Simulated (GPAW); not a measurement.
# InAs (P6_3mc) in GPAW: a series of runs, part 2 of 2

GPAW 26.7.0.

## Step 4: Equation of state, PBE

run.py reads:

```python
from ase.eos import EquationOfState
from ase.io import Trajectory
from ase.spacegroup import crystal
from ase.units import GPa
from gpaw import GPAW

# In 2b
# As 2b
atoms = crystal(['In', 'As'],
                basis=[[0.3333333333, 0.6666666667, 0.00058814],
                       [0.3333333333, 0.6666666667, 0.37491186]],
                spacegroup=186, setting=1,  # P6_3mc
                cellpar=[4.3113997, 4.3113997, 7.08878558, 90.0, 90.0, 120.0],
                primitive_cell=True)

traj = Trajectory('eos.traj', 'w')
volumes, energies = [], []
for x in [0.94, 0.96, 0.98, 1.0, 1.02, 1.04, 1.06]:
    a = atoms.copy()
    a.set_cell(atoms.cell * x**(1 / 3), scale_atoms=True)
    calc = GPAW(mode='lcao',
                h=0.18,
                basis='szp(dzp)',
                xc='PBE',
                kpts={'size': (5, 5, 3), 'gamma': True},
                occupations={'name': 'fermi-dirac', 'width': 0.05},
                convergence={'density': 1e-05, 'energy': 1e-05},
                maxiter=150,
                txt=f'eos-{x:.2f}.txt')
    a.calc = calc
    energies.append(a.get_potential_energy(force_consistent=True))
    volumes.append(a.get_volume())
    calc.write(f'eos-{x:.2f}.gpw')
    traj.write(a)
    print(f'{x:.2f} {volumes[-1]:10.4f} A^3 {energies[-1]:14.6f} eV', flush=True)

v0, e0, B = EquationOfState(volumes, energies, eos='birchmurnaghan').fit()
print(f'V0 = {v0:.4f} A^3, E0 = {e0:.6f} eV, B0 = {B / GPa:.2f} GPa')
```

Potentials or basis: GPAW PAW data sets (gpaw-data 1.2.1), lcao:szp(dzp).

Launch:

```
OMP_NUM_THREADS=1 python run.py
```

What it wrote:

```text
__  _  _
 | _ |_)|_||  |
 |__||  | ||/\| - 26.7.0

Input parameters:
  mode=LCAO(),
  basis={'default': 'szp(dzp)'},
  convergence={'density': 1e-05, 'energy': 1e-05},
  h=0.18,
  kpts=MonkhorstPack(size=(5, 5, 3), gamma=True),
  maxiter=150,
  occupations=Occupations(name='fermi-dirac', width=0.05),
  xc=XC(name='PBE')

            As

            In
        As

        In

Atoms  # Å, Bohr magnetons
|   | symbol |         x |        y |        z |    initial magnetic moments |
|---|--------|-----------|----------|----------|-----------------------------|
| 0 |     In | -0.000000 | 2.438374 | 0.004084 | ( 0.0000,  0.0000,  0.0000) |
| 1 |     In |  2.111694 | 1.219187 | 3.476122 | ( 0.0000,  0.0000,  0.0000) |
| 2 |     As | -0.000000 | 2.438374 | 2.603416 | ( 0.0000,  0.0000,  0.0000) |
| 3 |     As |  2.111694 | 1.219187 | 6.075454 | ( 0.0000,  0.0000,  0.0000) |

Unit cell  # Å
| periodic |         x |        y |        z |  lengths |     angles |
|----------|-----------|----------|----------|----------|------------|
|      yes |  4.223387 | 0.000000 | 0.000000 | 4.223387 |  90.000000 |
|      yes | -2.111694 | 3.657561 | 0.000000 | 4.223387 |  90.000000 |
|      yes |  0.000000 | 0.000000 | 6.944076 | 6.944076 | 120.000000 |

Number of symmetries: 6
Symmetry operations  # r_c * U_cc + t_c -> r_c
|   | kind |            matrix            |
|---|------|------------------------------|
| 0 |  σ   |  1, 1, 0,  0,-1, 0,  0, 0, 1 |
| 1 |  E   |  1, 0, 0,  0, 1, 0,  0, 0, 1 |
| 2 |  C3  |  0, 1, 0, -1,-1, 0,  0, 0, 1 |
| 3 |  σ   |  0,-1, 0, -1, 0, 0,  0, 0, 1 |
| 4 |  σ   | -1, 0, 0,  1, 1, 0,  0, 0, 1 |
| 5 |  C3  | -1,-1, 0,  1, 0, 0,  0, 0, 1 |

BZ-sampling:
  Number of BZ points: 75
  Number of IBZ points: 12

  Monkhorst-Pack size: [5, 5, 3]
  Monkhorst-Pack shift: [0, 0, 0]

K-points  # in reciprocal-cell coordinates
|     |                                coordinates |     weight |
|-----|--------------------------------------------|------------|
|   0 | (  0.00000000,   0.00000000,   0.00000000) | 0.01333333 |
|   1 | (  0.00000000,   0.00000000,   0.33333333) | 0.02666667 |
|   2 | (  0.20000000,   0.00000000,  -0.33333333) | 0.08000000 |
|   3 | (  0.20000000,   0.00000000,   0.00000000) | 0.08000000 |
|   4 | (  0.20000000,   0.00000000,   0.33333333) | 0.08000000 |
|   5 | (  0.40000000,  -0.20000000,   0.00000000) | 0.08000000 |
|   6 | (  0.40000000,  -0.20000000,   0.33333333) | 0.16000000 |
|   7 | (  0.40000000,   0.00000000,  -0.33333333) | 0.08000000 |
|   8 | (  0.40000000,   0.00000000,   0.00000000) | 0.08000000 |
|   9 | (  0.40000000,   0.00000000,   0.33333333) | 0.08000000 |
| ... |                                            |            |
[... 240 lines left out ...]
      lmax: 2
    cutoffs:
      filter: 1.87  # [Å]
      core: 2.96  # [Å]
    projectors
    | kind |    occ | energy [eV] | rcut [Å] |
    |------|--------|-------------|----------|
    |   4s |  2.000 |     -14.487 |    1.058 |
    |   4p |  3.000 |      -5.196 |    1.058 |
    |    s |        |      12.725 |    1.058 |
    |    p |        |      22.016 |    1.058 |
    |    d |        |       0.000 |    1.058 |

    LCAO basis set for As:
      Name: szp(dzp)
      File: <dir>
      Number of radial functions: 3
      Number of spherical harmonics: 9
        l=0, rc=6.1250 Bohr: 4s-sz confined orbital
        l=1, rc=7.9531 Bohr: 4p-sz confined orbital
        l=2, rc=7.9531 Bohr: d-type Gaussian polarization
      Number of RI-basis functions 0

Reference energy: -442956.786521  # eV

eigensolver:
  <gpaw.new.lcao.eigensolver.LCAOEigensolver object>
density mixing:
  MSR1-Mixer
  Pratt-step length: 0.05
  Maximum mixing coefficient: 0.75
  Old densities: 10
  SVD Regularization: 0.005
  Good broyden scale: 1.0
  Trust region scale: 1.0
  Backstep threshold: 4.0
  History deletion threshold: 6.0
  Fourier metric: weight=20.0, sigma=0.015

occupation numbers:
  Fermi-Dirac:
    width: 0.0500  # eV

FastPoissonSolver using
    Stencil: 8*3+1=25 point O(h^6) finite-difference Laplacian
    FFT axes: [np.int64(0), np.int64(1), np.int64(2)]
    FST axes: []

xc functional:
  name: PBE with 2 nearest neighbor stencil
interpolation: tri-quintic # 5. degree polynomial

convergence criteria:
- Maximum integral of absolute [dens]ity change: 1e-05 electrons / valence electron
- Maximum [total energy] change in last 3 cyles: 1e-05 eV / valence electron
- Maximum integral of absolute [eigenst]ate change: 4e-08 eV^2 / valence electron
maximum number of iterations: 150

SCF iterations
|iter     | |      energy | eigst |  dens |
|---------|-|-------------|-------|-------|
|iter:   1| |  -14.371694 |      c|       |
|iter:   2| |  -14.277762 |      c| -1.28 |
|iter:   3| |  -13.890240 |      c| -1.31 |
|iter:   4| |  -13.888148 |      c| -1.86 |
|iter:   5| |  -13.887860 |      c| -2.29 |
|iter:   6| |  -13.887846c|      c| -3.50 |
|iter:   7| |  -13.887846c|      c| -4.40 |
|iter:   8| |  -13.887846c|      c| -4.83 |
|iter:   9| |  -13.887846c|      c| -6.50c|

Converged in 9 steps
Energy contributions relative to reference atoms: (reference = -442956.786521)

Energy contributions:
  Kinetic:           4.700830
  Coulomb:          -1.645461
  Zero:              0.207180
  External:          0.000000
  Xc:              -17.149158
  Entropy:          -0.002474
  Spinorbit:         0.000000
  ----------------------------
  Free energy:     -13.889083
  Extrapolated:    -13.887846

dipole moment: (0.000001, -0.000000, -19.461410)  # |e|*Ang

Fermi level: 5.123
Eigenvalues  # (at kpt = [0.000, 0.000, 0.000])
| band index |      eig [eV] | occ [0-2] |
|------------|---------------|-----------|
|          0 |        -9.983 |     2.000 |
|        ... |               |           |
|         10 |        -7.067 |     2.000 |
|         11 |        -5.528 |     2.000 |
|         12 |        -0.858 |     2.000 |
|         13 |         3.973 |     2.000 |
|         14 |         3.973 |     2.000 |
|         15 |         4.913 |     1.971 |
[... 8 lines left out ...]
|         24 |        10.815 |     0.000 |
|         25 |        13.904 |     0.000 |

Gap: 0.068 eV
Transition (v -> c):
  (s=0, k=0, n=17, [0.00, 0.00, 0.00]) -> (s=0, k=0, n=18, [0.00, 0.00, 0.00])
No difference between direct/indirect transitions
# Writing to eos-0.94.gpw (mode='')
```

stdout:

```text
0.94   107.2672 A^3     -13.889083 eV
0.96   109.5495 A^3     -13.972798 eV
0.98   111.8318 A^3     -14.036322 eV
1.00   114.1140 A^3     -14.081342 eV
1.02   116.3963 A^3     -14.109700 eV
1.04   118.6786 A^3     -14.123174 eV
1.06   120.9609 A^3     -14.123172 eV
V0 = 119.8021 A^3, E0 = -14.124781 eV, B0 = 47.32 GPa
```

eos-0.96.txt:

```text
SCF iterations
|iter     | |      energy | eigst |  dens |
|---------|-|-------------|-------|-------|
|iter:   1| |  -14.448670 |      c|       |
|iter:   2| |  -14.356011 |      c| -1.28 |
|iter:   3| |  -13.974071 |      c| -1.31 |
|iter:   4| |  -13.971777 |      c| -1.86 |
[... 32 lines left out ...]
|         14 |         3.780 |     2.000 |
|         15 |         4.670 |     1.956 |
|         16 |         4.800 |     1.536 |
|         17 |         4.833 |     1.260 |
|         18 |         4.833 |     1.259 |
|         19 |         5.677 |     0.000 |
|         20 |         8.786 |     0.000 |
|         21 |         8.787 |     0.000 |
|         22 |         9.141 |     0.000 |
|         23 |        10.548 |     0.000 |
|         24 |        10.549 |     0.000 |
|         25 |        13.519 |     0.000 |

No gap
No difference between direct/indirect transitions
# Writing to eos-0.96.gpw (mode='')
```

These settings aren't checked as converged: the numbers below hold their error.

Results:

```
Equilibrium volume                        : 29.95 Å³/atom
Bulk modulus at fixed shape and positions : 47 GPa
Pressure derivative of the bulk modulus   : 4.3
```

Caveat: the cell was scaled at fixed shape and fractional positions, which overstates the stiffness of a crystal with free parameters, most of all of layers and chains; the basis of atomic orbitals isn't converged, which shifts pressures, moduli and gaps.
